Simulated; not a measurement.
# LaNi4B (P6/mmm): how the settings move a single-point run, part 2 of 2

How sensitive is a single-point run of LaNi4B (P6/mmm) to its settings? A reference run comes first, then four runs with altered input.

Reference level DFT r2SCAN, scalar-relativistic, plane waves, PAW. Earlier steps stand in the parts before.

## Step 5: Changed: xc_grid 4, scf.algorithm density_mixing

Contents of input.yaml:

```yaml
crystal:
  lattice:
    - [5.073134897631, 0.0, 0.0]
    - [-2.536567448815, 4.393463698173, 0.0]
    - [0.0, 0.0, 6.935816821]
  atoms:
    - { symbol: La, position: [0.0, 0.0, 0.5] }
    - { symbol: La, position: [0.0, 0.0, 0.0] }
    - { symbol: Ni, position: [0.5, 0.0, 0.2946136569], spin: 0.8 }
    - { symbol: Ni, position: [0.5, 0.5, 0.2946136569], spin: 0.8 }
    - { symbol: Ni, position: [0.0, 0.5, 0.2946136569], spin: 0.8 }
    - { symbol: Ni, position: [0.0, 0.5, 0.7053863431], spin: 0.8 }
    - { symbol: Ni, position: [0.5, 0.5, 0.7053863431], spin: 0.8 }
    - { symbol: Ni, position: [0.5, 0.0, 0.7053863431], spin: 0.8 }
    - { symbol: Ni, position: [0.3333333333333, 0.6666666666667, 0.0], spin: 0.8 }
    - { symbol: Ni, position: [0.6666666666667, 0.3333333333333, 0.0], spin: 0.8 }
    - { symbol: B, position: [0.3333333333333, 0.6666666666667, 0.5] }
    - { symbol: B, position: [0.6666666666667, 0.3333333333333, 0.5] }
basis:
  ecutwfc: 500
  ecutrho_ratio: 4
  xc_grid: 4
kpoints:
  mp_grid: { grid: [6, 6, 4] }
hamiltonian:
  xc: r2scan
scf:
  occupations: { method: gaussian, width: 0.05 }
  algorithm: density_mixing
output:
  forces: true
  stress: true
magnetization:
  spin_polarized: true
```

Run with:

```console
dft run input.yaml --threads 4 --pin off --max-ram 8192MiB --backend cpu --events-out ev --progress --plain --runs-dir out
```

Output, shortened:

```text
Warning: RAYON_NUM_THREADS=4 ignored (pool sized by the plan → 4); use --threads N
[...]
Pseudopotentials: kind: paw
Pseudopotential: La, paw, valence charge 11, recommended cutoff 500 eV (meta_gga), La.paw
Pseudopotential: Ni, paw, valence charge 18, recommended cutoff 500 eV (meta_gga), Ni.paw
Pseudopotential: B, paw, valence charge 3, recommended cutoff 500 eV (meta_gga), B.paw
Functional definition: r2SCAN
[...]
Crystal: 12 atoms, lattice volume = 154.590 Å³
Basis set: ecut = 500 eV, 3937 PW (Γ), exchange–correlation on 160×160×216 points (64 copies of the dense FFT grid, shifted against one another)
Bands: 108, of which v1, the nominal top of the filled ones, is band 86 counted from 1 (85 counted from 0)
Symmetry: 24 space group operations
Space group: P6/mmm (ITA 191), of the structure as read, at distance tolerance 5.4e-5 Å
Magnetic group: BNS 191.233 (UNI 1463), of the structure as read, at distance tolerance 5.4e-5 Å
k-points: 21 of 144
[...]
Starting moments: Σ|m| = 6.4 μB on 8 of 12 sites
[...]
WARN: the starting moments were not kept: the SCF closed with an absolute magnetisation of 3.6e-5 μB, where they sum to 6.4 μB in size (8 sites). That is at most 0.1 of that sum. Measured as dr2_m measures the in/out step, that magnetisation stands 3.4e-10 eV from none, at or under the [...]
SCF converged after 26 iterations
Magnetization: -0.0000 μB (86.0000 up, 86.0000 down)
Absolute magnetization: 0.0000 μB (∫|ρ↑−ρ↓|, with the PAW one-centre terms)
Spin contamination: 0.0000 ħ² per cell (⟨S²⟩ above its minimum at these occupations)
[...]
Free energy (F): -59609.365221 eV
[...]
E sigma→0 (E₀):  -59609.363199 eV
Entropy (-TS):   -0.004044 eV (-0.337 meV/atom)
Fermi energy:    16.534855 eV
[...]
--- Forces (eV/Å), atoms counted from 1 ---
  atom   1  La    -0.00000000    -0.00000000     0.00000000
  atom   2  La     0.00000000    -0.00000000     0.00000000
  atom   3  Ni     0.00000000    -0.00000000    -0.00243540
  atom   4  Ni    -0.00000000     0.00000000    -0.00243540
  atom   5  Ni     0.00000000     0.00000000    -0.00243540
  atom   6  Ni     0.00000000    -0.00000000     0.00243540
  atom   7  Ni     0.00000000     0.00000000     0.00243540
  atom   8  Ni     0.00000000    -0.00000000     0.00243540
[...]
--- Stress (GPa, compression-positive) ---
       -0.121590      -0.000000       0.000000
       -0.000000      -0.121590       0.000000
        0.000000       0.000000      -0.061429
  P = ⅓ Tr σ = -0.1015 GPa (-1.015 kbar)
```

Run time: 18 s. Hardware: 4 threads of AMD EPYC 9B45 (Zen 5), shared host; peak memory 1.6 GiB.

With the changed solver the energy agrees within 0.5 meV/atom.

## Step 6: Changing settings: mp_grid.grid [3, 3, 2]

Contents of input.yaml:

```yaml
crystal:
  lattice:
    - [5.073134897631, 0.0, 0.0]
    - [-2.536567448815, 4.393463698173, 0.0]
    - [0.0, 0.0, 6.935816821]
  atoms:
    - { symbol: La, position: [0.0, 0.0, 0.5] }
    - { symbol: La, position: [0.0, 0.0, 0.0] }
    - { symbol: Ni, position: [0.5, 0.0, 0.2946136569], spin: 0.8 }
    - { symbol: Ni, position: [0.5, 0.5, 0.2946136569], spin: 0.8 }
    - { symbol: Ni, position: [0.0, 0.5, 0.2946136569], spin: 0.8 }
    - { symbol: Ni, position: [0.0, 0.5, 0.7053863431], spin: 0.8 }
    - { symbol: Ni, position: [0.5, 0.5, 0.7053863431], spin: 0.8 }
    - { symbol: Ni, position: [0.5, 0.0, 0.7053863431], spin: 0.8 }
    - { symbol: Ni, position: [0.3333333333333, 0.6666666666667, 0.0], spin: 0.8 }
    - { symbol: Ni, position: [0.6666666666667, 0.3333333333333, 0.0], spin: 0.8 }
    - { symbol: B, position: [0.3333333333333, 0.6666666666667, 0.5] }
    - { symbol: B, position: [0.6666666666667, 0.3333333333333, 0.5] }
basis:
  ecutwfc: 500
  ecutrho_ratio: 4
kpoints:
  mp_grid: { grid: [3, 3, 2] }
hamiltonian:
  xc: r2scan
scf:
  occupations: { method: gaussian, width: 0.05 }
output:
  forces: true
  stress: true
magnetization:
  spin_polarized: true
```

Run with:

```console
dft run input.yaml --threads 4 --pin off --max-ram 8192MiB --backend cpu --events-out ev --progress --plain --runs-dir out
```

Output, shortened:

```text
Warning: RAYON_NUM_THREADS=4 ignored (pool sized by the plan → 4); use --threads N
[...]
Pseudopotentials: kind: paw
Pseudopotential: La, paw, valence charge 11, recommended cutoff 500 eV (meta_gga), La.paw
Pseudopotential: Ni, paw, valence charge 18, recommended cutoff 500 eV (meta_gga), Ni.paw
Pseudopotential: B, paw, valence charge 3, recommended cutoff 500 eV (meta_gga), B.paw
Functional definition: r2SCAN
[...]
Crystal: 12 atoms, lattice volume = 154.590 Å³
Basis set: ecut = 500 eV, 3937 PW (Γ), exchange–correlation on 160×160×216 points (64 copies of the dense FFT grid, shifted against one another)
Bands: 108, of which v1, the nominal top of the filled ones, is band 86 counted from 1 (85 counted from 0)
Symmetry: 24 space group operations
Space group: P6/mmm (ITA 191), of the structure as read, at distance tolerance 5.4e-5 Å
Magnetic group: BNS 191.233 (UNI 1463), of the structure as read, at distance tolerance 5.4e-5 Å
k-points: 6 of 18
[...]
Starting moments: Σ|m| = 6.4 μB on 8 of 12 sites
[...]
WARN: the starting moments were not kept: the SCF closed with an absolute magnetisation of 8.3e-5 μB, where they sum to 6.4 μB in size (8 sites). That is at most 0.1 of that sum. Measured as dr2_m measures the in/out step, that magnetisation stands 3.3e-9 eV from none, at or under the [...]
SCF converged after 25 iterations
Magnetization: -0.0001 μB (86.0000 up, 86.0000 down)
Absolute magnetization: 0.0001 μB (∫|ρ↑−ρ↓|, with the PAW one-centre terms)
Spin contamination: 0.0000 ħ² per cell (⟨S²⟩ above its minimum at these occupations)
[...]
Free energy (F): -59609.368866 eV
[...]
E sigma→0 (E₀):  -59609.365806 eV
Entropy (-TS):   -0.006120 eV (-0.510 meV/atom)
Fermi energy:    16.362803 eV
[...]
--- Forces (eV/Å), atoms counted from 1 ---
  atom   1  La    -0.00000000     0.00000000     0.00000000
  atom   2  La     0.00000000     0.00000000     0.00000000
  atom   3  Ni    -0.00000000     0.00000000     0.01897850
  atom   4  Ni     0.00000000     0.00000000     0.01897850
  atom   5  Ni     0.00000000     0.00000000     0.01897850
  atom   6  Ni     0.00000000     0.00000000    -0.01897850
  atom   7  Ni    -0.00000000     0.00000000    -0.01897850
  atom   8  Ni    -0.00000000     0.00000000    -0.01897850
[...]
--- Stress (GPa, compression-positive) ---
        0.240088       0.000000       0.000000
        0.000000       0.240088       0.000000
        0.000000       0.000000      -0.499392
  P = ⅓ Tr σ = -0.0064 GPa (-0.064 kbar)
```

Wall time 7.9 s (4 threads of AMD EPYC 9B45 (Zen 5), shared host); peak memory 1.2 GiB.

Changing the k-point mesh leaves the energy as it was (-0.3 meV/atom).

## Step 7: Side by side

What follows sums up all 2 parts.

```
                                       run     ending       energy change  pressure (GPa)  gap (eV)  force (eV/Å)  cycles   time
                                 reference  converged                   0            -0.1      0.00          0.00       -   37 s
   1: occupations.method methfessel_paxton  converged  0.0 meV/atom (σ→0)            -0.1      0.00          0.00      28   21 s
                              2: xc pbesol  converged      not comparable            -3.2      0.00          0.02      15  8.5 s
3: xc_grid 4, scf.algorithm density_mixing  converged        0.0 meV/atom            -0.1      0.00          0.00      26   18 s
                 4: mp_grid.grid [3, 3, 2]  converged       -0.3 meV/atom             0.0      0.00          0.02      25  7.9 s
```

Times don't compare one to one where runs were asked for different outputs or read a saved state (see the inputs); cycles may leave out searches for a lower state.

Residual by cycle in the longest SCF loop of each run; runs are numbered as in the table. The quantity is the density residual dr2, in eV.

```
cycle  reference    run 1    run 2    run 3    run 4
    1     2.9e-9     39.6     69.1     39.6     38.8
    3          -     1.86     1.55     1.86     1.97
    6          -     0.35    0.187     0.35    0.235
    8          -    0.177  0.00677    0.177    0.643
   11          -   0.0049   1.1e-5   0.0049   0.0166
   13          -   4.3e-4   6.6e-7   4.3e-4  0.00266
   16          -   5.3e-5        -   1.2e-6   1.4e-5
   18          -   1.7e-5        -   2.0e-7   1.3e-5
   21          -   7.9e-7        -   3.8e-9   5.4e-7
   23          -   8.9e-7        -   2.1e-9   4.4e-9
   26          -   1.4e-9        -  1.3e-10        -
   28          -  2.5e-10        -        -        -
```

What this shows: Of the variants the dearest is «occupations.method methfessel_paxton» (21 s), the cheapest «mp_grid.grid [3, 3, 2]» (7.9 s), on a shared host.
